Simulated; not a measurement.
**A point defect in WS₂**

The calculation used an electronic-structure code, DFT PBE, scalar-relativistic, plane waves, PAW. Run with 420 eV cutoff, 2×2×2 k-mesh, shifted by half a step, Gaussian smearing of 0.01 eV, collinear spin.

Host crystal, relaxed:

```
W S
1.0
     1.59387    0.92022    7.47445
    -1.59387    0.92022    7.47445
     0.00000   -1.84045    7.47445
W S
1 2
Cartesian
  0.0000 0.0000 0.0152
  0.0000 0.0000 9.0607
  0.0000 0.0000 5.9186
```

Supercell of 48 atoms, rows in host cell vectors: 1 1 -3; 1 -3 1; -3 1 1. Atoms relax at the host's cell, keeping the symmetry that the supercell leaves at the site. The cell is small, so energies carry finite-size errors of tenths of an eV. The host's Kohn–Sham gap is 1.64 eV. Atoms are taken from and returned to the elements' standard states. Charged cells are corrected for image charges with the computed static dielectric tensor (mean 8.8) and aligned with the host's potential at far atoms (alignment terms reach 0.20 eV). No band-filling term is added, and the Fermi level counts from the host's valence band top.

Spin-orbit coupling is left out, which matters for the bands and energies of heavy elements.

The defect is a foreign atom on a W site at (0.001, 0.001, 0.001) of the host cell.

```tsv
charge	E_f at the valence band top (eV)	over the neutral state (eV)	moment (μB)	largest move (Å)	atoms near the site
+1	2.64	-0.45	1.00	0.11	6 S at 2.31 Å
0	3.10	0.00	2.00	0.11	3 S at 2.26 Å, 3 S at 2.45 Å
-1	4.05	0.96	3.00	0.13	3 S at 2.27 Å, 3 S at 2.36 Å
```

Among the charges computed the stable one is +1 at the valence band top, changing to 0 at 0.45 eV, changing to -1 at 0.96 eV. In charge +1 the cell has partly filled bands: a level of the defect may be part filled, the carrier may sit in the host's bands, or levels may cross between the k points, so transitions that involve it are doubtful.

**Question.** Which element is it? Judge by the nearest distance in charge 0 and covalent radii.
A. Fe
B. Ca
C. B
D. Rb
E. Cs

**Answer.** A. The nearest neighbour is S at 2.26 Å, and the summed covalent radii with S are 1.89 Å for B, 2.81 Å for Ca, 3.49 Å for Cs, 2.37 Å for Fe, 3.25 Å for Rb, so Fe fits best. Bonds can miss such sums by a tenth of an ångström or more.

Cost: 6 of the runs behind this needed 3.5 s to 5.8 min of wall time each (median 22 s), on 1 to 10 threads of various Intel Xeon processors (where recorded). Of these: PBE single point, 14 s on 4 threads; PBE relaxation (2 runs), 3.9 to 5.8 min each on 4 threads. Launch command of the longest: `dft run input.yaml --threads 4 --pin off --max-ram 10240MiB --backend cpu --events-out ev --progress --plain --runs-dir out`. The times give a sense of scale, and aren't a controlled comparison. Some machines were shared, and the program was a development build.
